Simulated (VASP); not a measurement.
A run of VASP 6.6.1 is set up as follows.

The input INCAR:

```
ALGO = Normal ; EDIFF = 1E-6
ENCUT = 520 ; GGA = PS
ISIF = 2 ; ISMEAR = 0
LASPH = True ; LCHARG = True
LELF = True ; LREAL = False
LVHAR = True ; LWAVE = False
NBANDS = 29 ; NELM = 100
PREC = Accurate ; SIGMA = 0.02
```

KPOINTS

```
k-points
0
Gamma
  6 6 6
```

Contents of POSCAR:

```
CsCdF3
1.0
    4.4624799373      0.0000000000      0.0000000000
    0.0000000000      4.4624799373      0.0000000000
    0.0000000000      0.0000000000      4.4624799373
Cs Cd F
1 1 3
Direct
    0.0000000000      0.0000000000      0.0000000000
    0.5000000000      0.5000000000      0.5000000000
    0.0000000000      0.5000000000      0.5000000000
    0.5000000000      0.0000000000      0.5000000000
    0.5000000000      0.5000000000      0.0000000000
```

Potentials or basis: VASP PAW PBE potentials, release 64 (Cs_sv, Cd, F).

The run is started by

```sh
$ cat potpaw_PBE.64/Cs_sv/POTCAR potpaw_PBE.64/Cd/POTCAR potpaw_PBE.64/F/POTCAR > POTCAR
$ mpirun -np 1 vasp_std > vasp.out
```

Question: What does it give for the pressure?

Answer: 0.4 GPa.

Question: What does it give for the band gap on the k mesh?

Answer: 3.20 eV, indirect (least direct gap 4.37 eV).

Caveat: the PAW data sets were made with another functional, which shifts forces and pressure a little; spin-orbit coupling is left out, which moves the levels of the heavy elements. A hybrid or GW would open this gap; PBEsol tends to underestimate it.

Timing: the PBEsol single point behind this (5 atoms in its input) took 30 s (wall time) on one MPI rank of AMD EPYC 9R45 (Zen 5). The host was shared, so the time is rough.
